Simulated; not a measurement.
**Ca3GeO: computed properties**

The calculation used an electronic-structure code, DFT PBE, scalar-relativistic, plane waves, PAW.

Settings: cutoff 420 eV, Γ-centred mesh 8×8×8 on the computed 5-atom cell, Gaussian smearing of 0.10 eV; no spin polarisation.

The structure is relaxed at this level of theory with its symmetry kept. Whether it is the stable form of this composition wasn't checked.

```cif
data_structure
_symmetry_space_group_name_H-M 'P 1'
_symmetry_Int_Tables_number 1
_cell_length_a 4.7358
_cell_length_b 4.7358
_cell_length_c 4.7358
_cell_angle_alpha 90.000
_cell_angle_beta 90.000
_cell_angle_gamma 90.000
_cell_volume 106.21
loop_
_atom_site_label
_atom_site_type_symbol
_atom_site_fract_x
_atom_site_fract_y
_atom_site_fract_z
_atom_site_occupancy
Ca1 Ca 0.50000 0.50000 0.00000 1
Ca2 Ca 0.00000 0.50000 0.50000 1
Ca3 Ca 0.50000 0.00000 0.50000 1
Ge1 Ge 0.00000 0.00000 0.00000 1
O1 O 0.50000 0.50000 0.50000 1
```

Formation energy from the elements' standard states (uncorrected)?

-1.562 eV/atom.

Kohn–Sham band gap?

zero, with almost no states at the Fermi level.

Density of states at the Fermi level?

0.00 states/eV per cell (so small that it hangs on the mesh: a semimetal, or crossings between mesh points).

Bader charges (e)?

Ca (3 in the cell) 1.30, Ge (1 in the cell) -2.39, O (1 in the cell) -1.52.

Time and hardware: 4 timed runs behind this took 1.4 s to 2.1 min of wall time each, on one thread of Intel Xeon at 2.5 GHz (Skylake/Cascade Lake), where recorded. Among them: PBE single point, 2.1 min. Launch command of the longest: `dft run input.yaml --threads 1 --pin off --max-ram 2560MiB --backend cpu --events-out ev --progress --plain --runs-dir out`. Some hosts were shared with other jobs. The program was a development build.
